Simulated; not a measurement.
A surface is cut from this relaxed crystal of TaN:

```
Ta N
1.0
     2.92399    0.00000    0.00000
    -1.46199    2.53225    0.00000
     0.00000    0.00000    2.87073
Ta N
1 1
Direct
  0.33333 0.66667 0.50000
  0.00000 0.00000 0.00000
```

Miller indices refer to the conventional cell of P-6m2 (No. 187), a = 2.924 Å, b = 2.924 Å, c = 2.871 Å, α = 90.00°, β = 90.00°, γ = 120.00°.

Theory: DFT PBEsol, scalar-relativistic, plane waves, PAW. Cutoff 420 eV, Gaussian smearing of 0.10 eV, no spin polarisation. A dipole correction acts along the normal.

The work function read from the bulk's Fermi level differs by 0.24 eV, so the slab's middle doesn't match the bulk reference (too thin, or relaxed to another structure or magnetic state).

A relaxed slab with low-index faces, about a nanometre thick, has these properties:

```json
{
  "Surface energy (mean of both faces)": "6.20 J/m²",
  "Work function": "7.92 eV (top), 4.81 eV (bottom)",
  "Dipole of the slab along +c, per cell": "-0.14 e·Å"
}
```

**Question.** Which low-index plane was cut, and which atoms end it?

**Answer.** The (100) plane, with N in the top plane and Ta in the bottom one as cut, before relaxation. The planes from bottom to top: Ta, N, Ta, N, Ta, N, Ta, N, Ta, N.

Spin-orbit coupling is left out, which matters for the bands of heavy elements.

The reference crystal is a form of TaN, which isn't its usual structure.

Wall times, where recorded: PBEsol single point (2 runs, 2 to 10 atoms), 11 to 92 s each; PBEsol cell relaxation (2 atoms), 2.6 min; PBEsol relaxation (10 atoms), 9.7 min. They ran on one thread of various Arm Neoverse and Intel Xeon processors. Each time covers all that its run computed. The hosts were shared, and the program was a development build.
